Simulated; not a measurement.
SrPd2 under pressure: fit and missing row

SrPd2, Fd-3m, a = 7.857 Å. The structure is a COD entry; whether it is the stable form wasn't checked. The program: r2SCAN, PAW, 500 eV, Γ-centred 8×8×8 mesh on 6 atoms, Gaussian smearing 0.10 eV; no spin polarisation. Cell and atoms are relaxed at each pressure, and no other structure is tried, so the rows at high pressure may lie past a change of phase.

```tsv
V (Å³/atom)	P (GPa)
14.810	59.98
?	30.00
17.879	14.99
18.773	8.00
19.597	3.00
20.212	-0.01
20.956	-3.00
```

Take V0 = 20.212 Å³/atom, count pressures from its P0 = -0.01 GPa, fit the third-order Birch–Murnaghan form to the other rows, and predict the missing volume.

With the Eulerian strain f = ½[(V0/V)^(2/3) − 1] and y = (P − P0)/[3f(1 + 2f)^(5/2)], the form is the line y = B0 + 1.5 B0 (B0′ − 4) f. Rows (f, y): 0.11519, 103.4; 0.04260, 95.7; 0.02524, 93.5; 0.01041, 91.5; -0.01191, 88.9. Means f = 0.03631, y = 94.600; Σ(Δf)² = 0.009380, ΣΔfΔy = 1.068; the slope is their ratio. y = 90.46 + 113.9 f GPa, so B0 = 90.5 GPa and B0′ = 4 + 2 × (113.9)/(3 × 90.46) = 4.84. P = 30.00 GPa is met at f = 0.07231 (y = 98.70), so V = V0 (1 + 2f)^(−3/2) = 16.505 Å³/atom. The run gave 16.513 Å³/atom, so the fit is 0.008 Å³/atom too low, a small miss on the scale of the series.

The mesh isn't the same in all rows (8×8×8, 10×10×10).

Time and hardware: 7 of the runs behind this (inputs of 6 atoms) took 42 s to 1.9 min of wall time each (median 50 s), on one thread of Arm Neoverse V2 or Intel Xeon 6975P-C (Granite Rapids). Among them: r2SCAN cell relaxation, 1.9 min. The hosts were shared, so the times are rough. The program was a development build.
